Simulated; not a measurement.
Write the native input for the program that does the following.

* Task: band structure
* Functional: PBEsol
* Potentials or basis: built-in PAW
* Cutoff: 420 eV (not typed: the program's choice for these potentials)
* k mesh: 10 × 10 × 8
* Occupations: fermi-dirac, width 0.05 eV
* Spin: no spin polarisation
* Hubbard terms: Sc d U = 4 eV
* Path: [["G", "M", "K", "G", "A", "L", "H", "A"], ["L", "M"], ["K", "H"]]
* Points for each segment of the path: 14
* Hubbard projectors: ortho-atomic (the default)
* Double counting: fll (the default)

Crystal: ScB2.

```xyz
3
Lattice="3.1500 0.0000 0.0000 -1.5750 2.7280 0.0000 0.0000 0.0000 3.5200" Properties=species:S:1:pos:R:3 pbc="T T T"
Sc    0.0000    0.0000    0.0000
B     1.5750    0.9093    1.7600
B     0.0000    1.8187    1.7600
```

These files were run (other wordings do the same):

input.yaml

```yaml
crystal:
  lattice:
    - [3.15, 0.0, 0.0]
    - [-1.575, 2.7279800219, 0.0]
    - [0.0, 0.0, 3.52]
  atoms:
    - { symbol: Sc, position: [0.0, 0.0, 0.0] }
    - { symbol: B, position: [0.6666666667, 0.3333333333, 0.5] }
    - { symbol: B, position: [0.3333333333, 0.6666666667, 0.5] }
hamiltonian:
  xc: pbesol
  pseudopotentials: { kind: paw }
  hubbard: { sites: [{ species: Sc, l: d, u_eff: 4.0 }] }
kpoints:
  mp_grid: { grid: [10, 10, 8] }
  band_path:
    path:
      - [[0.0, 0.0, 0.0], [0.5, 0.0, 0.0], [0.3333333333, 0.3333333333, 0.0], [0.0, 0.0, 0.0], [0.0, 0.0, 0.5], [0.5, 0.0, 0.5], [0.3333333333, 0.3333333333, 0.5], [0.0, 0.0, 0.5]]
      - [[0.5, 0.0, 0.5], [0.5, 0.0, 0.0]]
      - [[0.3333333333, 0.3333333333, 0.0], [0.3333333333, 0.3333333333, 0.5]]
    npoints: 14
scf:
  occupations: { method: fermi_dirac, width: 0.05 }
  n_extra_bands: 7
output:
  forces: true
  stress: true
  eigenvalues: true
  fatbands: true
  write_density: true
  write_potential: true
  elf: true
  volumetric_format: npy
```

Potentials or basis: built-in PAW.

Launch:

```bash
$ dft run input.yaml --threads 2 --pin off --max-ram 5632MiB --backend cpu --events-out ev --progress --plain --runs-dir out
```

It gave:

The pressure is 0.4 GPa and the band gap on the k mesh is none (metal or under the smearing width).

Caveat: U without spin polarisation on a metal has little footing; the PAW data sets come from PBE, with cores solved anew for the run's functional, which leaves a small shift of forces and pressure; the U is typed as a test and isn't derived for this compound.

Run time: 1.5 s on 2 threads of AMD EPYC 9R45 96-Core Processor (Zen 5) (shared host), peak memory 0.43 GiB.
